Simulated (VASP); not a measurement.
**CaF2: single point with PBE**

The system is CaF2.

```
Ca F
1.0
     3.74957    0.00000    0.00000
     0.00000    3.74957    0.00000
     0.00000    0.00000    3.02289
Ca F
1 2
Direct
  0.00000 0.00000 0.50000
  0.50000 0.00000 0.00000
  0.00000 0.50000 0.00000
```

The cell comes from a database or a generator and needn't be the stable form of this composition.

```json
{"Program": "VASP 6.6.1", "Task": "single point", "Functional": "PBE", "Potentials or basis": "VASP PAW PBE potentials, release 64 (Ca_sv_GW, F_GW)", "Cutoff": "500 eV", "k mesh": "4 × 4 × 5", "Occupations": "gaussian, width 0.02 eV", "Spin": "no spin polarisation"}
```

The band gap on the k mesh is 5.17 eV, indirect (least direct gap 5.75 eV).

Levels at points of the mesh, in eV from the valence-band top:
| k point | band 8 | band 9 | band 10 | band 11 | band 12 | band 13 | band 14 | band 15 | band 16 |
| --- | --- | --- | --- | --- | --- | --- | --- | --- | --- |
| (0.00, 0.00, 0.00) | -2.32 | -1.45 | -1.06 | -0.59 | -0.59 | 5.17 | 6.50 | 7.61 | 8.28 |
| (0.50, 0.00, 0.00) | -1.78 | -1.60 | -1.54 | -1.38 | -1.24 | 6.31 | 7.84 | 8.29 | 9.10 |
| (0.50, 0.50, 0.00) | -2.98 | -1.58 | -1.58 | -1.10 | -0.07 | 7.15 | 7.72 | 9.88 | 10.05 |

It took 5.5 s on 1 thread of Intel(R) Xeon(R) 6975P-C (Granite Rapids), with other jobs on the host, peak memory 0.15 GiB.

Caveat: an odd mesh through Γ misses points on the zone boundary, where band edges often lie. Expect the measured gap to be larger: semilocal functionals such as PBE lack the derivative discontinuity.
